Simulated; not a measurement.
NbB2, DFT, PBEsol, all-electron LAPW, scalar-relativistic, run on 1 thread of Arm Neoverse V1 on a shared host.

The geometry is COD entry 1510778, unchecked; take it as a test cell. The listed cell was then made from it by scaling, straining or moving an atom.

Command: `dft run input.yaml --threads 1 --pin off --max-ram 4096MiB --backend cpu --events-out ev --progress --plain --runs-dir out`

```yaml
crystal:
  lattice:
    - [3.0679682452, 0.0, 0.0]
    - [-1.5339841226, 2.6569384383, 0.0]
    - [0.0, 0.0, 3.2258053932]
  atoms:
    - { symbol: Nb, position: [0.0, 0.0, 0.0] }
    - { symbol: B, position: [0.3333333333, 0.6666666667, 0.5] }
    - { symbol: B, position: [0.6666666667, 0.3333333333, 0.5] }
kpoints:
  mp_grid: { grid: [15, 15, 13] }
  band_path:
    path:
      - [0.0, 0.0, 0.0]
      - [0.5, 0.0, 0.0]
      - [0.3333333333, 0.3333333333, 0.0]
      - [0.0, 0.0, 0.0]
      - [0.0, 0.0, 0.5]
      - [0.5, 0.0, 0.5]
      - [0.3333333333, 0.3333333333, 0.5]
      - [0.0, 0.0, 0.5]
      - [0.5, 0.0, 0.5]
    npoints: 5
scf:
  occupations: { method: fermi_dirac, width: 0.08 }
hamiltonian:
  xc: pbesol
  pseudopotentials: { kind: all_electron, lapw: { basis_error: 0.001 } }
output:
  forces: true
  stress: true
  eigenvalues: true
```

(1) How large is the problem that the program sets up?

(2) About how long does it take, and how much memory does it use?

Answers

(1) 189 irreducible k-points, 327 plane waves at Γ, 25 bands.

(2) 42 s of wall time for 8 SCF iterations, with a peak of 0.55 GiB. Times on shared machines scatter by tens of per cent.
